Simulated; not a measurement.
## Which functional gives which lattice for Gd₂CuO₄?

Starting cell:

```
Gd Cu O
1.0
    -1.94561    1.94561    5.89631
     1.94561   -1.94561    5.89631
     1.94561    1.94561   -5.89631
Gd Cu O
2 1 4
Direct
  0.34978 0.34978 0.00000
  0.65022 0.65022 0.00000
  0.00000 0.00000 0.00000
  0.75000 0.25000 0.50000
  0.25000 0.75000 0.50000
  0.50000 0.00000 0.50000
  0.00000 0.50000 0.50000
```

Plane waves and PAW, scalar-relativistic (no spin–orbit coupling), 8×8×8 k-mesh. Spin-polarised, started with antiparallel moments of up to 7.5 μB. In the setting of the table the starting cell (space group I4/mmm) has 6.507 × 6.507 × 6.507 Å, angles 145.2 / 145.2 / 50.0°. Each functional was followed to zero pressure with shape and atoms relaxed, then fitted over four more volumes within ±4 % of it.

Q: Order the functionals by equilibrium volume, smallest first.
A. revPBE +U (Gd: 6.0 eV, Cu: 4.0 eV)
B. r2SCAN + D3(BJ)-ATM +U (Gd: 4.0 eV, Cu: 2.0 eV)
C. RPBE + D4 +U (Gd: 6.0 eV, Cu: 4.0 eV)

A: B (12.73 Å³/atom), C (12.97 Å³/atom), A (13.50 Å³/atom).

Q: What are the cells and stiffnesses?

A: 
| functional | V0 (Å³/atom) | cell | B0 (GPa) | B′ from the pressures | gap on the mesh | largest moment in an atom's sphere (μB) | cutoff (eV) |
| --- | --- | --- | --- | --- | --- | --- | --- |
| RPBE + D4 +U (Gd: 6.0 eV, Cu: 4.0 eV) | 12.97 | 6.533 × 6.533 × 6.533 Å, angles 145.1 / 145.1 / 50.2° | 135 | 4.5 | zero (metallic on this mesh) | 6.85, antiparallel | 420 |
| r2SCAN + D3(BJ)-ATM +U (Gd: 4.0 eV, Cu: 2.0 eV) | 12.73 | 6.523 × 6.523 × 6.523 Å, angles 145.4 / 145.4 / 49.7° | 156 | 4.5 | zero (metallic on this mesh) | 6.88, antiparallel | 500 |
| revPBE +U (Gd: 6.0 eV, Cu: 4.0 eV) | 13.50 | 6.656 × 6.656 × 6.656 Å, angles 145.4 / 145.4 / 49.7° | 125 | 4.6 | zero (metallic on this mesh) | 6.86, antiparallel | 420 |

The volumes span 6.1 %, from r2SCAN + D3(BJ)-ATM +U (Gd: 4.0 eV, Cu: 2.0 eV) to revPBE +U (Gd: 6.0 eV, Cu: 4.0 eV), and the stiffness falls as the cell grows.

Caveats: filled bands differ between k-points; not tested for a lower state; one pattern of opposed moments was run, and the real order may differ; state of the open shells carried from another run.

Points behind the fit for r2SCAN + D3(BJ)-ATM +U (Gd: 4.0 eV, Cu: 2.0 eV):

```json
{"V (Å³/atom)": "12.217", "E − Emin (meV/atom)": "10.74", "P (GPa)": "7.00"}
{"V (Å³/atom)": "12.472", "E − Emin (meV/atom)": "2.60", "P (GPa)": "3.32"}
{"V (Å³/atom)": "12.726", "E − Emin (meV/atom)": "0.00", "P (GPa)": "0.01"}
{"V (Å³/atom)": "12.981", "E − Emin (meV/atom)": "2.37", "P (GPa)": "-2.94"}
{"V (Å³/atom)": "13.236", "E − Emin (meV/atom)": "9.20", "P (GPa)": "-5.60"}
```

The spread in volume is anisotropic. From revPBE to RPBE + D4, at the same U, the cell shrinks more along the stacking axis than in the plane. As the two exchange forms are closely related, the added dispersion attraction is probably the main cause. The further step to r2SCAN lies almost wholly in the CuO₂ plane, where the Cu–O σ bonds set the length, but functional, dispersion term and U all change there. Shorter contacts sit on a steeper repulsive wall, hence the higher bulk modulus. The largest moments barely respond, as expected for the compact, half-filled 4f shell of Gd³⁺.

The metallic result contradicts the known antiferromagnetic, charge-transfer insulating state of this cuprate. The likely cause is the cell: with a single Cu, it cannot hold opposed moments on neighbouring Cu sites, so the half-filled x²−y² band is not split by that order. The same cell also excludes the staggered in-plane rotation of the CuO₄ squares known for this compound, so the relaxations do not show that the undistorted tetragonal lattice is stable.

Run times: 21 of the runs behind this (inputs of 7 atoms) needed 7.2 s to 2.9 min of wall time each (median 82 s), on 8 threads of Arm Neoverse V1. For example: PBE+U single point (2 runs), 7.2 to 16 s each; PBE+U fixed-volume relaxation, 44 s; revPBE+U fixed-volume relaxation (6 runs), 46 to 90 s each. Launch command: `dft run input.yaml --threads 8 --pin off --max-ram 12288MiB --backend cpu --events-out ev --progress --plain --runs-dir out`. The times give a sense of scale, and aren't a controlled comparison. The hosts were shared, and the program was a development build.
